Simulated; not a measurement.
Crystal: YCu.

```xyz
2
Lattice="3.4581 0.0000 0.0000 0.0000 3.4581 0.0000 0.0000 0.0000 3.4581" Properties=species:S:1:pos:R:3 pbc="T T T"
Y     0.0000    0.0000    0.0000
Cu    1.7291    1.7291    1.7291
```

The cell comes from a database or a generator and needn't be the stable form of this composition.

* Program: an electronic-structure code
* Task: relaxation of cell and atoms
* Functional: PBEsol
* Potentials or basis: all-electron LAPW, scalar-relativistic
* Basis error allowed: 0.001 eV/atom
* k mesh: 6 × 6 × 6
* Occupations: fermi-dirac, width 0.05 eV
* Spin: no spin polarisation

At the start: volume 20.68 Å³/atom.

Question: Where does the relaxation end?

Answer: Over 5 steps the energy falls by 3.3 meV/atom and the volume is 20.14 Å³/atom (-2.6 %); space group Pm-3m (No. 221, to 0.05 Å).

Step by step:
```csv
step,energy change (eV),largest force (eV/Å),volume (Å³)
1,0.0000,0.0000,41.35
2,-0.0037,0.0000,39.61
3,-0.0066,0.0000,40.32
4,-0.0066,0.0000,40.29
5,-0.0066,0.0000,40.29
```

Final structure:
```cif
data_structure
_symmetry_space_group_name_H-M 'P 1'
_symmetry_Int_Tables_number 1
_cell_length_a 3.4282
_cell_length_b 3.4282
_cell_length_c 3.4282
_cell_angle_alpha 90.000
_cell_angle_beta 90.000
_cell_angle_gamma 90.000
_cell_volume 40.29
loop_
_atom_site_label
_atom_site_type_symbol
_atom_site_fract_x
_atom_site_fract_y
_atom_site_fract_z
_atom_site_occupancy
Y1 Y 0.00000 0.00000 0.00000 1
Cu1 Cu 0.50000 0.50000 0.50000 1
```

Caveat: the k mesh is thin for a metal, which can move the energy by tens of meV per atom.

Timing: the PBEsol cell relaxation behind this (2 atoms in its input) needed 20 s of wall time on one thread of Arm Neoverse V1, with a peak memory of 0.28 GiB. Launch command: `dft run input.yaml --threads 1 --pin off --max-ram 3072MiB --backend cpu --events-out ev --progress --plain --runs-dir out`. The host was shared with other jobs. The program was a development build.
